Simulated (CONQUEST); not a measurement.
# C (Fd-3m) in CONQUEST: notebook

The runs below take C through equation of state, with LDA.

All numbers are computed with CONQUEST 1.3; they aren't measurements. Logs are shortened: lines on timing, memory, paths and dates and some standing lists are left out, and cuts for length are marked.

**The experiment to reproduce.**

“Equation of state of cubic boron nitride at high pressures and temperatures”, 2007, arxiv:cond-mat/0702656 quotes, for a bulk crystal of C: bulk modulus 442 ± 5 GPa.

How close the calculation comes is told below.

## 1. Starting point

Symmetry: Fd-3m, No. 227, cubic system. The conventional cell has a = 3.567 Å, b = 3.567 Å, c = 3.567 Å, α = 90.00°, β = 90.00°, γ = 90.00°. Around C (site symmetry -43m) lie 4 C at 1.54 Å.

This isn't the form of C at room conditions, which is graphite.

## 2. Equation of state, LDA, 5.33 Å³/atom (volume scaled by 0.94)

Contents of Conquest_input:

```
IO.Title C
IO.Coordinates coords.dat
IO.FractionalAtomicCoords T
IO.Iprint 2
IO.Iprint_init 1
General.NumberOfSpecies 1
General.PseudopotentialType hamann
AtomMove.TypeOfRun static
AtomMove.FullStress T
Grid.PointsAlongX 24
Grid.PointsAlongY 24
Grid.PointsAlongZ 36
DM.SolutionMethod diagon
Diag.MPMesh T
Diag.GammaCentred T
Diag.MPMeshX 9
Diag.MPMeshY 9
Diag.MPMeshZ 6
Diag.kT 0.00183747
minE.SCTolerance 1e-6
SC.MaxIters 100
IO.AtomChargeOutput T
%block ChemicalSpeciesLabel
1 12.010 C
%endblock
```

Contents of coords.dat:

```
    4.6687211923     0.0000000000     0.0000000000
    0.0000000000     4.6687211923     0.0000000000
    0.0000000000     0.0000000000     6.6025688284
4
  0.0000000000   0.5000000000   0.2500000000 1 T T T
  0.5000000000   0.0000000000   0.7500000000 1 T T T
  0.0000000000   0.0000000000   0.5000000000 1 T T T
  0.5000000000   0.5000000000   0.0000000000 1 T T T
```

Potentials or basis: PseudoDojo NC LDA, DZP, grid of 24 × 24 × 36 points.

Command:

```sh
$ Conquest
```

What it wrote:

```text
Simulation cell dimensions:     4.6687 a0 x     4.6687 a0 x     6.6026 a0

      Atomic coordinates (a0)
         Atom         X         Y         Z  Species
            1    0.0000    2.3344    1.6506        1
            2    2.3344    0.0000    4.9519        1
            3    0.0000    0.0000    3.3013        1
            4    2.3344    2.3344    0.0000        1

         Monkhorst-Pack mesh:   9 x   9 x   6 gamma-centred
        This calculation includes non-local pseudopotentials,
         with a maximum core radius of      6.24713685

    Job title: C
    Job to be run: static calculation

[... 5 lines left out ...]
      Using Fermi-Dirac smearing

    Integration grid size:     24 x   24 x   36

    Integration grid spacing:  0.195 a0 x 0.195 a0 x 0.183 a0

    Number of species:  1
    --------------------------------------------------------
    |   #  mass (au)  Charge (e)  SF Rad (a0)  NSF  Label  |
    --------------------------------------------------------
    |   1     12.010       4.000        6.614   13  C      |
    --------------------------------------------------------
          SCF tolerance:                 0.00000100
          SCF iterations:               100

    LibXC version:  6. 2. 2
    Using the LDA functional Slater exchange
    Using the LDA functional Perdew & Wang

           radial cut-off to be used is taken to be max PAO cut-off radius for this species:    6.247137

           greatest ang. mom. for making density from PAOs:  2
    Minimum blocs/proc is      324. Maximum blocs/proc is      324
    set_atom_dens: In set_atomic_density, electrons :      16.000000000000
 matrix_size & matrix_size_padH =           52          52

    Screened ion int: energy:     -14.531186150496 Ha

    new_SC_potl: Starting.  Tolerance:  0.10000E-05

    PulayMixSC: Starting Pulay mixing, A_up =  0.500 A_dn =  0.500
    PulayMixSC: Spin non-polarised calculation.
          Harris-Foulkes Energy            :       -24.163614467218260 Ha
          (TS=0 as O(N) or entropic contribution is negligible)
          DFT Total Energy                 :       -24.091890422386044 Ha
          Total number of electrons        :        15.999999999999851
    PulayMixSC: Pulay iteration     1 residual:              0.11391E-01
          Harris-Foulkes Energy            :       -24.113967818885822 Ha
          (TS=0 as O(N) or entropic contribution is negligible)
          DFT Total Energy                 :       -24.104488472102517 Ha
          Total number of electrons        :        16.000001885582030
    PulayMixSC: Pulay iteration     2 residual:              0.45058E-02
          Harris-Foulkes Energy            :       -24.106424455372967 Ha
          (TS=0 as O(N) or entropic contribution is negligible)
          DFT Total Energy                 :       -24.106400221272658 Ha
          Total number of electrons        :        16.000000024031436
    PulayMixSC: Pulay iteration     3 residual:              0.48121E-03
          Harris-Foulkes Energy            :       -24.106403175463758 Ha
          (TS=0 as O(N) or entropic contribution is negligible)
          DFT Total Energy                 :       -24.106403177179516 Ha
          Total number of electrons        :        15.999997300638309
    PulayMixSC: Pulay iteration     4 residual:              0.75978E-05
          Harris-Foulkes Energy            :       -24.106403177372091 Ha
          (TS=0 as O(N) or entropic contribution is negligible)
          DFT Total Energy                 :       -24.106403177702077 Ha
          Total number of electrons        :        15.999997265789370
    PulayMixSC: Pulay iteration     5 residual:              0.17881E-05
          Harris-Foulkes Energy            :       -24.106403177706639 Ha
          (TS=0 as O(N) or entropic contribution is negligible)
          DFT Total Energy                 :       -24.106403177706554 Ha
          Total number of electrons        :        15.999997265846837
    PulayMixSC: Pulay iteration     6 residual:              0.11544E-07
    PulayMixSC: Reached SCF tolerance of  0.11544E-07 after      6 iterations
      | Number of electrons      =        15.999997
      |* band energy as 2Tr[K.H] =        -9.833872526542194 Ha
      |  screened ion-ion energy =       -14.531186150496014 Ha
      |  Ha correction           =        -0.658557625805938 Ha
      |  XC correction           =         0.917213157418260 Ha
      |* Harris-Foulkes energy   =       -24.106403177706639 Ha
      |* DFT total energy        =       -24.106403177706554 Ha
      |  estimated accuracy      =        -0.000000000000085 Ha

    force: Forces on atoms (Ha/a0)
    force:  Atom   X              Y              Z
    force:     1   0.0000000000   0.0000000000   0.0000000000
    force:     2   0.0000000000   0.0000000000   0.0000000000
    force:     3  -0.0000000000  -0.0000000000  -0.0000000000
    force:     4  -0.0000000000  -0.0000000000  -0.0000000000

    force: Maximum force :        0.00000000(Ha/a0) on atom         4 in z direction
    force: Force Residual:        0.00000000 Ha/a0
    force: Total stress:        -25.50164781     0.00000000     0.00000000 GPa
                             0.00000000   -25.50164781     0.00000000
                             0.00000000     0.00000000   -24.16950180
    force: Average pressure:     25.05759914 GPa

    force: Finished force
    get_E_and_F: Change in energy during last step of electronic optimisation: -0.33455E-09

    BIBLIOGRAPHY: Please consider citing the following references in the conquest.bib file

    CONQUEST:         Bowler2002pt, Miyazaki2004, Nakata2020
    Basis:            Bowler2019
    DM:               Bowler:2006xr
    Pseudopotentials: Hamann2013, Bowler2019
    XC references from LibXC:
      P. A. M. Dirac.,  Math. Proc. Cambridge Philos. Soc. 26, 376 (1930)
```

Wall time 92 s (1 thread of Intel Xeon Platinum 8488C (Sapphire Rapids), shared host); peak memory 0.43 GiB.

What came out:

```
Free energy            : -655.9686 eV
Pressure               : 25.1 GPa
Band gap on the k mesh : 4.43 eV
```

Caveat: an odd mesh through Γ misses points on the zone boundary, where band edges often lie; the basis of atomic orbitals isn't converged, which shifts pressures, moduli and gaps; the run breaks the cell's symmetry a little.

## 3. Equation of state, LDA, 5.44 Å³/atom (volume scaled by 0.96)

Conquest_input is that of step 2.

Contents of coords.dat:

```
    4.7016005938     0.0000000000     0.0000000000
    0.0000000000     4.7016005938     0.0000000000
    0.0000000000     0.0000000000     6.6490673240
4
  0.0000000000   0.5000000000   0.2500000000 1 T T T
  0.5000000000   0.0000000000   0.7500000000 1 T T T
  0.0000000000   0.0000000000   0.5000000000 1 T T T
  0.5000000000   0.5000000000   0.0000000000 1 T T T
```

Potentials or basis: PseudoDojo NC LDA, DZP, grid of 24 × 24 × 36 points.

Command:

```sh
$ Conquest
```

Run time: 100 s. Hardware: 1 thread of Intel Xeon Platinum 8488C (Sapphire Rapids), shared host; peak memory 0.4 GiB.

Results (log left out):

```
Free energy            : -656.0224 eV
Pressure               : 13.3 GPa
Band gap on the k mesh : 4.37 eV
```

Caveat: an odd mesh through Γ misses points on the zone boundary, where band edges often lie; the basis of atomic orbitals isn't converged, which shifts pressures, moduli and gaps; the run breaks the cell's symmetry a little.

## 4. Equation of state, LDA, 5.56 Å³/atom (volume scaled by 0.98)

Conquest_input is that of step 3.

Contents of coords.dat:

```
    4.7340264503     0.0000000000     0.0000000000
    0.0000000000     4.7340264503     0.0000000000
    0.0000000000     0.0000000000     6.6949244098
4
  0.0000000000   0.5000000000   0.2500000000 1 T T T
  0.5000000000   0.0000000000   0.7500000000 1 T T T
  0.0000000000   0.0000000000   0.5000000000 1 T T T
  0.5000000000   0.5000000000   0.0000000000 1 T T T
```

Command:

```sh
$ Conquest
```

Wall time 80 s (1 thread of Intel Xeon Platinum 8488C (Sapphire Rapids), shared host); peak memory 0.4 GiB.

The run converged. Its results:

- Free energy: -656.0454 eV
- Pressure: 3.3 GPa
- Band gap on the k mesh: 4.31 eV

Caveat: an odd mesh through Γ misses points on the zone boundary, where band edges often lie; the basis of atomic orbitals isn't converged, which shifts pressures, moduli and gaps; the run breaks the cell's symmetry a little.

## 5. Equation of state, LDA, 5.67 Å³/atom

Conquest_input is that of step 4.

Contents of coords.dat:

```
    4.7660140857     0.0000000000     0.0000000000
    0.0000000000     4.7660140857     0.0000000000
    0.0000000000     0.0000000000     6.7401617577
4
  0.0000000000   0.5000000000   0.2500000000 1 T T T
  0.5000000000   0.0000000000   0.7500000000 1 T T T
  0.0000000000   0.0000000000   0.5000000000 1 T T T
  0.5000000000   0.5000000000   0.0000000000 1 T T T
```

Command:

```sh
$ Conquest
```

Run time: 78 s. Hardware: 1 thread of Intel Xeon Platinum 8488C (Sapphire Rapids), shared host; peak memory 0.4 GiB.

It converged, with:

```yaml
Free_energy: -656.0420 eV
Pressure: -5.5 GPa
Band_gap_on_the_k_mesh: 4.25 eV
```

Caveat: an odd mesh through Γ misses points on the zone boundary, where band edges often lie; the basis of atomic orbitals isn't converged, which shifts pressures, moduli and gaps; the run breaks the cell's symmetry a little.

## 6. Equation of state, LDA, 5.79 Å³/atom (volume scaled by 1.02)

Conquest_input is that of step 5.

Contents of coords.dat:

```
    4.7975780128     0.0000000000     0.0000000000
    0.0000000000     4.7975780128     0.0000000000
    0.0000000000     0.0000000000     6.7847998915
4
  0.0000000000   0.5000000000   0.2500000000 1 T T T
  0.5000000000   0.0000000000   0.7500000000 1 T T T
  0.0000000000   0.0000000000   0.5000000000 1 T T T
  0.5000000000   0.5000000000   0.0000000000 1 T T T
```

Potentials or basis: PseudoDojo NC LDA, DZP, grid of 24 × 24 × 36 points.

Command:

```sh
$ Conquest
```

Run time: 77 s. Hardware: 1 thread of Intel Xeon Platinum 8488C (Sapphire Rapids), shared host; peak memory 0.4 GiB.

Results (log left out):

* Free energy: -656.0133 eV
* Pressure: -14.4 GPa
* Band gap on the k mesh: 4.20 eV

Caveat: an odd mesh through Γ misses points on the zone boundary, where band edges often lie; the basis of atomic orbitals isn't converged, which shifts pressures, moduli and gaps; the run breaks the cell's symmetry a little.

## 7. Equation of state, LDA, 5.90 Å³/atom (volume scaled by 1.04)

Conquest_input is that of step 6.

Contents of coords.dat:

```
    4.8287319897     0.0000000000     0.0000000000
    0.0000000000     4.8287319897     0.0000000000
    0.0000000000     0.0000000000     6.8288582682
4
  0.0000000000   0.5000000000   0.2500000000 1 T T T
  0.5000000000   0.0000000000   0.7500000000 1 T T T
  0.0000000000   0.0000000000   0.5000000000 1 T T T
  0.5000000000   0.5000000000   0.0000000000 1 T T T
```

Command:

```sh
$ Conquest
```

Wall time 78 s (1 thread of Intel Xeon Platinum 8488C (Sapphire Rapids), shared host); peak memory 0.4 GiB.

Results (log left out):

- Free energy: -655.9618 eV
- Pressure: -22.0 GPa
- Band gap on the k mesh: 4.15 eV

Caveat: an odd mesh through Γ misses points on the zone boundary, where band edges often lie; the basis of atomic orbitals isn't converged, which shifts pressures, moduli and gaps; the run breaks the cell's symmetry a little.

## 8. Equation of state, LDA, 6.01 Å³/atom (volume scaled by 1.06)

Conquest_input is that of step 7.

Contents of coords.dat:

```
    4.8594890736     0.0000000000     0.0000000000
    0.0000000000     4.8594890736     0.0000000000
    0.0000000000     0.0000000000     6.8723553533
4
  0.0000000000   0.5000000000   0.2500000000 1 T T T
  0.5000000000   0.0000000000   0.7500000000 1 T T T
  0.0000000000   0.0000000000   0.5000000000 1 T T T
  0.5000000000   0.5000000000   0.0000000000 1 T T T
```

Command:

```sh
$ Conquest
```

It took 68 s on 1 thread of Intel Xeon Platinum 8488C (Sapphire Rapids), shared host; peak memory 0.37 GiB.

The run converged. Its results:

```
Free energy            : -655.8896 eV
Pressure               : -28.7 GPa
Band gap on the k mesh : 4.09 eV
```

Caveat: an odd mesh through Γ misses points on the zone boundary, where band edges often lie; the basis of atomic orbitals isn't converged, which shifts pressures, moduli and gaps; the run breaks the cell's symmetry a little.

## 9. Equation of state, LDA

Potentials or basis: PseudoDojo NC LDA, DZP, grid of 24 × 24 × 36 points.

This step only gathers the single runs of the series.

What came out:

- Equilibrium volume: 5.60 Å³/atom
- Bulk modulus: 460 GPa
- Pressure derivative of the bulk modulus: 3.5

Energy against volume, from the lowest point:
| volume (Å³/atom) | energy (meV/atom) |
| --- | --- |
| 5.332 | 19.19 |
| 5.445 | 5.75 |
| 5.558 | 0.00 |
| 5.672 | 0.85 |
| 5.785 | 8.02 |
| 5.899 | 20.91 |
| 6.012 | 38.95 |

Caveat: the DZP basis gives volumes some 2 % larger than converged bases do, and moduli off by several per cent; the basis of atomic orbitals isn't converged, which shifts pressures, moduli and gaps.

## 10. Comparison with measurements

Step 9. Against the measured bulk modulus of C, 442 GPa (quoted in “Equation of state of cubic boron nitride at high pressures and temperatures”, 2007, arxiv:cond-mat/0702656), the calculated 460 GPa is off by +4.1 %. 3 values of this kind are on record (442 to 444.8 GPa); this one was drawn at random among those near their median, those with a stated uncertainty first. The fit is for a static lattice scaled at fixed shape and fixed fractional positions.
